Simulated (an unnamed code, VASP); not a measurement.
One calculation of MgF2, two programs

```xyz
12
Lattice="5.0123 0.0000 0.0000 0.0000 5.0123 0.0000 0.0000 0.0000 5.0123" Properties=species:S:1:pos:R:3 pbc="T T T"
Mg    0.0000    2.5062    2.5062
Mg    2.5062    2.5062    0.0000
Mg    2.5062    0.0000    2.5062
Mg    0.0000    0.0000    0.0000
F     1.7038    0.8023    4.2100
F     0.8023    4.2100    1.7038
F     4.2100    1.7038    0.8023
F     3.3085    3.3085    3.3085
F     1.7038    1.7038    1.7038
F     0.8023    3.3085    4.2100
F     4.2100    0.8023    3.3085
F     3.3085    4.2100    0.8023
```

Alike in both runs: task electric field gradients; functional r2SCAN; k mesh 5 × 5 × 5; occupations fermi-dirac, width 0.02 eV; no spin polarisation.

```csv
,VASP,unnamed code
version,VASP 6.6.1,unnamed code
potentials or method,"VASP PAW PBE potentials, release 64 (Mg, F)","plane-wave PAW, scalar-relativistic"
plane-wave cutoff (eV),520,500
valence electrons in the cell,64,96
```

```tsv
	VASP	unnamed code	unnamed code less VASP
gap on the k mesh at the Fermi level (eV)	7.62	7.67	+0.048
pressure (GPa)	-6.1	-4.9	+1.24
rms of the force components (eV/Å)	0.007	0.004	-0.0028
Vzz of the field gradient on the site that differs most (V/Å²)	9.7	13.0	+3.29
```

Atom by atom the forces differ by 0.003 eV/Å (rms over components). The two sets of potentials don't hold the same shells in valence.

Caveats: the PAW data sets were made with another functional, which shifts forces and pressure a little (VASP); an odd mesh through Γ misses points on the zone boundary, where band edges often lie. r2SCAN opens gaps a little over a GGA but as a rule still falls short of measured ones.

How long it took:

|  | VASP | unnamed code |
| --- | --- | --- |
| wall time | not given | 18 s |
| run on | 1 core | 1 thread |
| processor | Intel Xeon Platinum 8559C (Emerald Rapids) | Intel Xeon Platinum 8375C (Ice Lake) |
| launch command | `mpirun -np 1 vasp_std > vasp.out` | `dft run input.yaml --threads 1 --pin off --max-ram 2560MiB --backend cpu --events-out ev --progress --plain --runs-dir out` |

Each run was timed once on a host shared with other jobs, which can slow it. A run may also have computed things that aren't shown. The unnamed code was a development build.
